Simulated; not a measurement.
Bulk crystal (GaP) after relaxation:

```
Ga P
1.0
     0.00000   -2.75254   -2.75254
     2.75254    0.00000   -2.75254
     2.75254   -2.75254    0.00000
Ga P
1 1
Direct
  0.00000 0.00000 0.00000
  0.75000 0.75000 0.75000
```

Miller indices refer to the conventional cell of F-43m (No. 216), a = 5.505 Å, b = 5.505 Å, c = 5.505 Å, α = 90.00°, β = 90.00°, γ = 90.00°. The bulk's gap is 1.58 eV.

Theory: DFT PBE, scalar-relativistic, plane waves, PAW. Cutoff 420 eV, Gaussian smearing of 0.05 eV, no spin polarisation. A dipole correction acts along the normal.

The slab isn't stoichiometric, so its surface energy depends on the chemical potentials; it is given with the excess atoms taken from the element's standard state, a limit at which the compound may itself be unstable, so the figure can be too low. This cut of an insulator is polar or leaves open shells, so the slab is metallic here; real surfaces compensate by reconstruction or adsorbates.

A relaxed slab with low-index faces, about a nanometre thick, has these properties:

| Item | Value |
| --- | --- |
| Surface energy with the excess atoms taken from the elements | 1.97 J/m² |
| Gap of the slab on the mesh | none (metal or semimetal) |
| Work function | 6.26 eV |

(1) Which low-index plane was cut, and which atoms end it?

Results:

(1) The (100) plane, with P in the top plane and P in the bottom one as cut, before relaxation. The planes from bottom to top: P, Ga, P, Ga, P, Ga, P, Ga, P, Ga, P.

Run times: 5 of the runs behind this (inputs of 2 to 11 atoms) needed 5.6 s to 3.8 min of wall time each (median 28 s), on one thread of Arm Neoverse V2 or Intel Xeon Platinum 8259CL (Skylake/Cascade Lake), where recorded. For example: PBE cell relaxation (2 atoms), 6.5 s; PBE single point (11 atoms), 47 s; PBE relaxation (11 atoms), 3.8 min. The times give a sense of scale, and aren't a controlled comparison. Some hosts were shared, and the program was a development build.
